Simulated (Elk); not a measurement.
# Ba: a single-point run

The task is a single-point run on Ba.

This is Ba in the fcc structure; at room conditions it is bcc.

Method: DFT, LDA (Perdew-Wang), all-electron APW+lo, Dirac cores, scalar-relativistic bands; ground state, in Elk 11.2.3 (patched build).

## 1. Starting point

Symmetry: Fm-3m, No. 225, cubic system. Conventional cell: a = 6.465 Å, b = 6.465 Å, c = 6.465 Å, α = 90.00°, β = 90.00°, γ = 90.00°.

Coordinates:

```
CELL_PARAMETERS angstrom
0.00000 3.23267 3.23267
3.23267 0.00000 3.23267
3.23267 3.23267 0.00000
ATOMIC_POSITIONS crystal
Ba 0.00000 0.00000 0.00000
```

## 2. The run

The input, elk.in:

```
tasks
  0

xctype
  77

rgkmax
  7.5

gmaxvr
  14.0

lmaxapw
  9

lmaxo
  7

lmaxi
  2

nrmtscf
  1.5

lradstp
  4

nempty
  5

epspot
  1e-06

epsengy
  0.0001

maxscl
  80

swidth
  0.002

sppath
  './'

avec
  0.00000000000 6.10885150795 6.10885150795
  6.10885150795 0.00000000000 6.10885150795
  6.10885150795 6.10885150795 0.00000000000

atoms
  1
  'Ba.in'
  1
  0.000000000000 0.000000000000 0.000000000000   0.000 0.000 0.000

ngridk
  8 8 8
```

The run is started by

```console
OMP_NUM_THREADS=1 elk
```

Standard output:

```text
┌─────────────────────────────────┐
│ Elk code version 11.2.3 started │
└─────────────────────────────────┘

Error(getxcdata): xctype not defined : 77
```

Run time: 0.01 s. Hardware: 1 thread of Arm Neoverse V2, shared host; peak memory 0.04 GiB.

## 3. Diagnosis

The run ended at the input check. The line that matters: «Error(getxcdata): xctype not defined : 77  »

The functional or method isn't one that the program knows by that name.

As a rule, pick a listed method.

## 4. Again, with the input mended

Changes to elk.in since step 2:

```diff
@@ -4,3 +4,3 @@
 xctype
-  77
+  3
 
@@ -37,3 +37,3 @@
 maxscl
-  80
+  150
```

The run is started by

```console
OMP_NUM_THREADS=1 elk
```

From the output:

```text
┌─────────────────────────┐
│ Elk code version 11.2.3 │
└─────────────────────────┘

All units are atomic (Hartree, Bohr, etc.)

┌─────────────────────────────────────────────────┐
│ Ground-state run starting from atomic densities │
└─────────────────────────────────────────────────┘

Lattice vectors :
   0.000000000       6.108851508       6.108851508
   6.108851508       0.000000000       6.108851508
   6.108851508       6.108851508       0.000000000

Reciprocal lattice vectors :
 -0.5142689505      0.5142689505      0.5142689505
  0.5142689505     -0.5142689505      0.5142689505
  0.5142689505      0.5142689505     -0.5142689505

Unit cell volume      :    455.9410566
Brillouin zone volume :   0.5440400899

Muffin-tin inner radius fraction :   0.1000000000E-01

Nuclei treated as point charges

Species : 1 (Ba)
 parameters loaded from : Ba.in
 name : barium
 nuclear charge    :   -56.00000000
 electronic charge :    56.00000000
 atomic mass :    250331.8071
[... 134 lines left out ...]
 Hartree                     :      2599.5339697732
 Madelung                    :     -9900.8735860109
 xc potential                :     -254.67197841215
 exchange                    :     -186.58038329864
 correlation                 :     -5.4005692083864
 electron entropic           :    -0.58863275602174E-03
 total energy                :     -8133.1188805193

Density of states at Fermi energy :    44.87907243
 (states/Hartree/unit cell)

Estimated indirect band gap :   0.1347933966E-02
 from k-point 29 to k-point 19
Estimated direct band gap   :   0.1424428714E-01
 at k-point 20

Charges :
 core                        :    36.00000000
 valence                     :    20.00000000
 interstitial                :    2.383825184
 muffin-tins (core leakage)
  species : 1 (Ba)
   atom 1                    :    53.61617482     (  0.4583980150E-05)
 total in muffin-tins        :    53.61617482
 total calculated charge     :    55.99998299
 total charge                :    56.00000000
 error                       :   0.1700565641E-04

┌──────────────────────────────┐
│ Self-consistent loop stopped │
└──────────────────────────────┘

Wrote STATE.OUT
```

It took 6.1 s on 1 thread of Arm Neoverse V2, shared host; peak memory 0.07 GiB.

## 5. Results

| quantity | value |
| --- | --- |
| first try | refused |
| cause | unknown functional or method |
| second try | converged, 14 SCF cycles |
| total energy | -221313.4372 eV |

The second try converges in 14 SCF cycles.
